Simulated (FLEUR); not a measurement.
Input of a FLEUR MaX-R8.1 (later development tree) run:

inp.xml

```xml
<?xml version="1.0" encoding="UTF-8" standalone="no"?>
<fleurInput fleurInputVersion="0.39">
   <comment>
      RuRh                                                                                                
   </comment>
   <calculationSetup>
      <cutoffs Kmax="4.21" Gmax="13.0" GmaxXC="13.0" numbands="0"/>
      <scfLoop itmax="80" minDistance="0.0001" maxIterBroyd="30" imix="Anderson" alpha="0.05" precondParam="0.0" spinf="2.0" sdNocoIR="T"/>
      <coreElectrons ctail="F" frcor="F" kcrel="0" coretail_lmax="0"/>
      <xcFunctional name="LibXC" relativisticCorrections="F">
         <LibXCName exchange="mgga_x_scan" correlation="mgga_c_scan"/>
         <AuxGGA exchange="117" correlation="130"/>
      </xcFunctional>
      <magnetism jspins="1"/>
      <soc l_soc="F" theta="0.0" phi="0.0" spav="F"/>
      <expertModes spex="0" secvar="F"/>
      <geometryOptimization l_f="F" forcealpha="1.0" forcemix="BFGS" epsdisp="0.00001" epsforce="0.00001"/>
      <ldaU l_linMix="F" mixParam="0.05" spinf="1.0"/>
   </calculationSetup>
   <cell>
      <bzIntegration valenceElectrons="33.0" mode="hist" fermiSmearingEnergy="0.00183747">
         <kPointListSelection listName="default-1"/>
         <!-- k-points included here -->
         <xi:include xmlns:xi="http://www.w3.org/2001/XInclude" href="kpts.xml"> </xi:include>
      </bzIntegration>
      <!-- symmetry operations included here -->
      <xi:include xmlns:xi="http://www.w3.org/2001/XInclude" href="sym.xml"> </xi:include>
      <bulkLattice scale="1.0">
         <bravaisMatrix>
            <row-1>    5.1200523477563298     0.0000000000000000     0.0000000000000000</row-1>
            <row-2>   -2.5600261739726511     4.4340954019240808     0.0000000000000000</row-2>
            <row-3>    0.0000000000000000     0.0000000000000000     8.1227384917172660</row-3>
         </bravaisMatrix>
      </bulkLattice>
   </cell>
   <atomSpecies>
      <species name="Rhodium (Rh)" element="Rh" atomicNumber="45">
         <mtSphere radius="2.33" gridPoints="771" logIncrement="0.017"/>
         <atomicCutoffs lmax="9" lnonsphr="9"/>
         <electronConfig flipSpins="F">
            <coreConfig>(1s1/2) (2s1/2) (2p1/2) (2p3/2) (3s1/2) (3p1/2) (3p3/2) (3d3/2) (3d5/2)</coreConfig>
            <valenceConfig>(4s1/2) (4p1/2) (4p3/2) (5s1/2) (4d3/2) (4d5/2)</valenceConfig>
            <stateOccupation state="(5s1/2)" spinUp="0.500000" spinDown="0.500000"/>
            <stateOccupation state="(4d3/2)" spinUp="1.600000" spinDown="1.600000"/>
            <stateOccupation state="(4d5/2)" spinUp="2.400000" spinDown="2.400000"/>
         </electronConfig>
         <energyParameters s="5" p="5" d="4" f="4"/>
         <lo type="SCLO" l="0" n="4" eDeriv="0"/>
         <lo type="SCLO" l="1" n="4" eDeriv="0"/>
         <lo type="SCLO" l="1" n="4" eDeriv="1"/>
         <lo type="SCLO" l="2" n="4" eDeriv="2"/>
         <lo type="SCLO" l="3" n="4" eDeriv="2"/>
      </species>
      <species name="Ruthenium (Ru)" element="Ru" atomicNumber="44">
         <mtSphere radius="2.33" gridPoints="771" logIncrement="0.016"/>
         <atomicCutoffs lmax="9" lnonsphr="9"/>
         <electronConfig flipSpins="F">
            <coreConfig>(1s1/2) (2s1/2) (2p1/2) (2p3/2) (3s1/2) (3p1/2) (3p3/2) (3d3/2) (3d5/2)</coreConfig>
            <valenceConfig>(4s1/2) (4p1/2) (4p3/2) (5s1/2) (4d3/2) (4d5/2)</valenceConfig>
            <stateOccupation state="(5s1/2)" spinUp="0.500000" spinDown="0.500000"/>
            <stateOccupation state="(4d3/2)" spinUp="1.400000" spinDown="1.400000"/>
            <stateOccupation state="(4d5/2)" spinUp="2.100000" spinDown="2.100000"/>
         </electronConfig>
         <energyParameters s="5" p="5" d="4" f="4"/>
         <lo type="SCLO" l="0" n="4" eDeriv="0"/>
         <lo type="SCLO" l="1" n="4" eDeriv="0"/>
         <lo type="SCLO" l="1" n="4" eDeriv="1"/>
         <lo type="SCLO" l="2" n="4" eDeriv="2"/>
         <lo type="SCLO" l="3" n="4" eDeriv="2"/>
      </species>
   </atomSpecies>
   <atomGroups>
      <atomGroup species="Rhodium (Rh)">
         <relPos label="                   1">-1.000/3.000 1.000/3.000 .0000000000</relPos>
         <force calculate="T" relaxXYZ="TTT"/>
      </atomGroup>
      <atomGroup species="Ruthenium (Ru)">
         <relPos label="                   2">.0000000000 .0000000000 1.000/2.000</relPos>
         <force calculate="T" relaxXYZ="TTT"/>
      </atomGroup>
   </atomGroups>
   <output dos="F" band="F" slice="F">
      <checks vchk="F" cdinf="F"/>
      <bandDOS minEnergy="-.5*Htr" maxEnergy="0.5*Htr" sigma="0.015" storeEVData="T"/>
      <vacuumDOS vacdos="F" integ="F" star="F" nstars="0" locx1="0.0" locy1="0.0" locx2="0.0" locy2="0.0" nstm="0" tworkf="0.0"/>
      <unfoldingBand unfoldBand="F" supercellX="1" supercellY="1" supercellZ="1"/>
      <plotting iplot="0" polar="F">
         <plot TwoD="T" vec1="  1.0  0.0  0.0" vec2="  0.0  1.0  0.0" vec3="  0.0  0.0  1.0" zero="  0.0  0.0  0.0" file="plot"/>
      </plotting>
      <chargeDensitySlicing numkpt="0" minEigenval="0.0" maxEigenval="0.0" nnne="0" pallst="F"/>
      <specialOutput eonly="F"/>
      <moessbauerParams electricFieldGradient="T" isomerShift="T" coreHyperfine="T" valenceHyperfine="T"/>
      <magneticCircularDichroism mcd="F" energyLo="-10.0" energyUp="0.0"/>
   </output>
  <!-- We include the file relax.xml here to enable relaxations (see documentation) -->
  <xi:include xmlns:xi="http://www.w3.org/2001/XInclude" href="relax.xml"> <xi:fallback/> </xi:include>
</fleurInput>
```

crystal.txt

```
RuRh
&input cartesian=F /
2.7094150211  0.0000000000  0.0000000000
-1.3547075106  2.3464222377  0.0000000000
0.0000000000  0.0000000000  4.2983681000
1.8897261246
1.0 1.0 1.0

2
45 0.6666666667  0.3333333333  0.0000000000
44 0.0000000000  0.0000000000  0.5000000000

&kpt div1=11 div2=11 div3=6 gamma=T /
```

The input inp.xml (bands):

```
<?xml version="1.0" encoding="UTF-8" standalone="no"?>
<fleurInput fleurInputVersion="0.39">
   <comment>
      RuRh                                                                                                
   </comment>
   <calculationSetup>
      <cutoffs Kmax="4.21" Gmax="13.0" GmaxXC="13.0" numbands="0"/>
      <scfLoop itmax="80" minDistance="0.0001" maxIterBroyd="30" imix="Anderson" alpha="0.05" precondParam="0.0" spinf="2.0" sdNocoIR="T"/>
      <coreElectrons ctail="F" frcor="F" kcrel="0" coretail_lmax="0"/>
      <xcFunctional name="LibXC" relativisticCorrections="F">
         <LibXCName exchange="mgga_x_scan" correlation="mgga_c_scan"/>
         <AuxGGA exchange="117" correlation="130"/>
      </xcFunctional>
      <magnetism jspins="1"/>
      <soc l_soc="F" theta="0.0" phi="0.0" spav="F"/>
      <expertModes spex="0" secvar="F"/>
      <geometryOptimization l_f="F" forcealpha="1.0" forcemix="BFGS" epsdisp="0.00001" epsforce="0.00001"/>
      <ldaU l_linMix="F" mixParam="0.05" spinf="1.0"/>
   </calculationSetup>
   <cell>
      <bzIntegration valenceElectrons="33.0" mode="hist" fermiSmearingEnergy="0.00183747">
         <kPointListSelection listName="path-1"/>
         <!-- k-points included here -->
         <xi:include xmlns:xi="http://www.w3.org/2001/XInclude" href="kpts.xml"> </xi:include>
      </bzIntegration>
      <!-- symmetry operations included here -->
      <xi:include xmlns:xi="http://www.w3.org/2001/XInclude" href="sym.xml"> </xi:include>
      <bulkLattice scale="1.0">
         <bravaisMatrix>
            <row-1>    5.1200523477563298     0.0000000000000000     0.0000000000000000</row-1>
            <row-2>   -2.5600261739726511     4.4340954019240808     0.0000000000000000</row-2>
            <row-3>    0.0000000000000000     0.0000000000000000     8.1227384917172660</row-3>
         </bravaisMatrix>
      </bulkLattice>
   </cell>
   <atomSpecies>
      <species name="Rhodium (Rh)" element="Rh" atomicNumber="45">
         <mtSphere radius="2.33" gridPoints="771" logIncrement="0.017"/>
         <atomicCutoffs lmax="9" lnonsphr="9"/>
         <electronConfig flipSpins="F">
            <coreConfig>(1s1/2) (2s1/2) (2p1/2) (2p3/2) (3s1/2) (3p1/2) (3p3/2) (3d3/2) (3d5/2)</coreConfig>
            <valenceConfig>(4s1/2) (4p1/2) (4p3/2) (5s1/2) (4d3/2) (4d5/2)</valenceConfig>
            <stateOccupation state="(5s1/2)" spinUp="0.500000" spinDown="0.500000"/>
            <stateOccupation state="(4d3/2)" spinUp="1.600000" spinDown="1.600000"/>
            <stateOccupation state="(4d5/2)" spinUp="2.400000" spinDown="2.400000"/>
         </electronConfig>
         <energyParameters s="5" p="5" d="4" f="4"/>
         <lo type="SCLO" l="0" n="4" eDeriv="0"/>
         <lo type="SCLO" l="1" n="4" eDeriv="0"/>
         <lo type="SCLO" l="1" n="4" eDeriv="1"/>
         <lo type="SCLO" l="2" n="4" eDeriv="2"/>
         <lo type="SCLO" l="3" n="4" eDeriv="2"/>
      </species>
      <species name="Ruthenium (Ru)" element="Ru" atomicNumber="44">
         <mtSphere radius="2.33" gridPoints="771" logIncrement="0.016"/>
         <atomicCutoffs lmax="9" lnonsphr="9"/>
         <electronConfig flipSpins="F">
            <coreConfig>(1s1/2) (2s1/2) (2p1/2) (2p3/2) (3s1/2) (3p1/2) (3p3/2) (3d3/2) (3d5/2)</coreConfig>
            <valenceConfig>(4s1/2) (4p1/2) (4p3/2) (5s1/2) (4d3/2) (4d5/2)</valenceConfig>
            <stateOccupation state="(5s1/2)" spinUp="0.500000" spinDown="0.500000"/>
            <stateOccupation state="(4d3/2)" spinUp="1.400000" spinDown="1.400000"/>
            <stateOccupation state="(4d5/2)" spinUp="2.100000" spinDown="2.100000"/>
         </electronConfig>
         <energyParameters s="5" p="5" d="4" f="4"/>
         <lo type="SCLO" l="0" n="4" eDeriv="0"/>
         <lo type="SCLO" l="1" n="4" eDeriv="0"/>
         <lo type="SCLO" l="1" n="4" eDeriv="1"/>
         <lo type="SCLO" l="2" n="4" eDeriv="2"/>
         <lo type="SCLO" l="3" n="4" eDeriv="2"/>
      </species>
   </atomSpecies>
   <atomGroups>
      <atomGroup species="Rhodium (Rh)">
         <relPos label="                   1">-1.000/3.000 1.000/3.000 .0000000000</relPos>
         <force calculate="T" relaxXYZ="TTT"/>
      </atomGroup>
      <atomGroup species="Ruthenium (Ru)">
         <relPos label="                   2">.0000000000 .0000000000 1.000/2.000</relPos>
         <force calculate="T" relaxXYZ="TTT"/>
      </atomGroup>
   </atomGroups>
   <output dos="F" band="T" slice="F">
      <checks vchk="F" cdinf="F"/>
      <bandDOS minEnergy="-.5*Htr" maxEnergy="0.5*Htr" sigma="0.015" storeEVData="T"/>
      <vacuumDOS vacdos="F" integ="F" star="F" nstars="0" locx1="0.0" locy1="0.0" locx2="0.0" locy2="0.0" nstm="0" tworkf="0.0"/>
      <unfoldingBand unfoldBand="F" supercellX="1" supercellY="1" supercellZ="1"/>
      <plotting iplot="0" polar="F">
         <plot TwoD="T" vec1="  1.0  0.0  0.0" vec2="  0.0  1.0  0.0" vec3="  0.0  0.0  1.0" zero="  0.0  0.0  0.0" file="plot"/>
      </plotting>
      <chargeDensitySlicing numkpt="0" minEigenval="0.0" maxEigenval="0.0" nnne="0" pallst="F"/>
      <specialOutput eonly="F"/>
      <moessbauerParams electricFieldGradient="T" isomerShift="T" coreHyperfine="T" valenceHyperfine="T"/>
      <magneticCircularDichroism mcd="F" energyLo="-10.0" energyUp="0.0"/>
   </output>
  <!-- We include the file relax.xml here to enable relaxations (see documentation) -->
  <xi:include xmlns:xi="http://www.w3.org/2001/XInclude" href="relax.xml"> <xi:fallback/> </xi:include>
</fleurInput>
```

Potentials or basis: all-electron, FLAPW.

Command:

```sh
$ inpgen -f crystal.txt -profile fastHighL
$ # inp.xml edited to the form shown
$ fleur_MPI
$ fleur_MPI   # second run, on inp.xml (bands)
```

(1) Estimate the band gap along the path.

## Answers

(1) none (metal or under the smearing width).

Caveat: the meta-GGA is that of a development version, with a GGA for the radial functions and cores and without core tails.

Cost: the SCAN band structure behind this (2 atoms in its input) took 81 s on one thread of Arm Neoverse V1. Command: `inpgen -f crystal.txt -profile fastHighL; fleur_MPI; fleur_MPI (bands)`. The host was shared with other jobs.
